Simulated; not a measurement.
How far is PAW off for Ti2Cd?

```xyz
3
Lattice="-1.3511 1.4853 6.7100 1.4853 -1.3511 6.7100 1.3797 1.3797 -6.6814" Properties=species:S:1:pos:R:3 pbc="T T T"
Ti    0.0435    0.0435    4.3481
Ti    0.0907    0.0907    9.0719
Cd    0.0000    0.0000    0.0000
```

Atom numbers follow the list: Ti1, Ti2, Cd3.

The conventional cell has a = 4.093 Å, b = 4.011 Å, c = 6.960 Å, α = 90.00°, β = 105.48°, γ = 90.00°. Around Ti (atom 1) lie 8 Ti at 2.81 to 2.89 Å and 4 Cd at 3.08 to 3.17 Å. Cd (atom 3) is surrounded by 4 Cd at 2.87 Å and 8 Ti at 3.08 to 3.17 Å.

The cell comes from COD entry 1525205, which wasn't checked; take it as a given geometry. The listed cell was then made from it by scaling, straining or moving an atom.

Methods: DFT, LDA, PAW with the program's default frozen-core files, scalar-relativistic; DFT, LDA, all-electron PAW with datasets made for the crystal, scalar-relativistic; DFT, LDA, all-electron LAPW, scalar-relativistic.

For PAW: a Γ-centred 16×16×16 k mesh, Fermi–Dirac smearing of 0.08 eV, cutoff 420 eV, no spin polarisation; the PAW files were made with PBE, and the program remakes their frozen cores for this functional. The crystal-made all-electron datasets (AE datasets) take a cutoff of 260 eV at this cell. LAPW targets a basis error of 1 meV/atom. The runs share mesh, smearing and spin set-up. Plane-wave (PAW) pressures include the program's estimate of the Pulay term.

Stress and pressure are positive in compression.

The change that made this cell: equal xy, yz and zx engineering shear strains of +2 %.

```csv
quantity,PAW,AE datasets,LAPW
pressure (GPa),-8.04,-8.04,-8.04
stress xx (GPa),-8.13,-8.12,-8.12
stress zz (GPa),-7.87,-7.86,-7.86
stress yz (GPa),-1.13,-1.13,-1.13
stress xz (GPa),-1.13,-1.13,-1.13
stress xy (GPa),-0.07,-0.07,-0.07
"force on Ti1, z (eV/Å)",-0.243,-0.242,-0.242
```

PAW's pressure differs from the LAPW value by about 0.01 GPa or less.

Cost: 3 timed runs behind this (inputs of 3 atoms) took 69 s to 7.3 min of wall time each, on one thread of Arm Neoverse V1. Launch command: `dft run input.yaml --threads 1 --pin off --max-ram 4096MiB --backend cpu --events-out ev --progress --plain --runs-dir out`. The hosts were shared with other jobs. The program was a development build.
